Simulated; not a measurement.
PbSe: equation of state with r2SCAN

PbSe, a slab with vacuum:

```xyz
4
Lattice="4.4149 0.0000 0.0000 -0.0103 4.4149 0.0000 -2.2023 -2.2074 12.0008" Properties=species:S:1:pos:R:3 pbc="T T T"
Pb    2.1918    2.1990    7.4218
Pb   -0.0254    0.0381    4.5888
Se   -0.1072    0.0510    7.4788
Se    2.1814    2.2556    4.5359
```

| Item | Value |
| --- | --- |
| Program | unnamed code |
| Task | equation of state |
| Functional | r2SCAN |
| Potentials or basis | all-electron LAPW, scalar-relativistic |
| Basis error allowed | 0.002 eV/atom |
| k mesh | 6 × 6 × 3 |
| Occupations | fermi-dirac, width 0.05 eV |
| Spin | no spin polarisation |

The equilibrium volume is 56.23 Å³/atom. The bulk modulus at fixed shape and positions is 25 GPa. The pressure derivative of the bulk modulus is 4.4.

Energy against volume, from the lowest point:
| volume (Å³/atom) | energy (meV/atom) |
| --- | --- |
| 54.969 | 2.30 |
| 56.138 | 0.00 |
| 57.308 | 1.58 |
| 58.477 | 6.63 |
| 59.647 | 14.79 |
| 60.817 | 25.73 |
| 61.986 | 39.15 |

All runs of the series together: 22 min on 2 threads of Arm Neoverse V1, on a shared host.

Caveat: the cell was scaled at fixed shape and fractional positions, which overstates the stiffness of a crystal with free parameters, most of all of layers and chains. The run has no spin-orbit coupling, so splittings on Pb are missing.
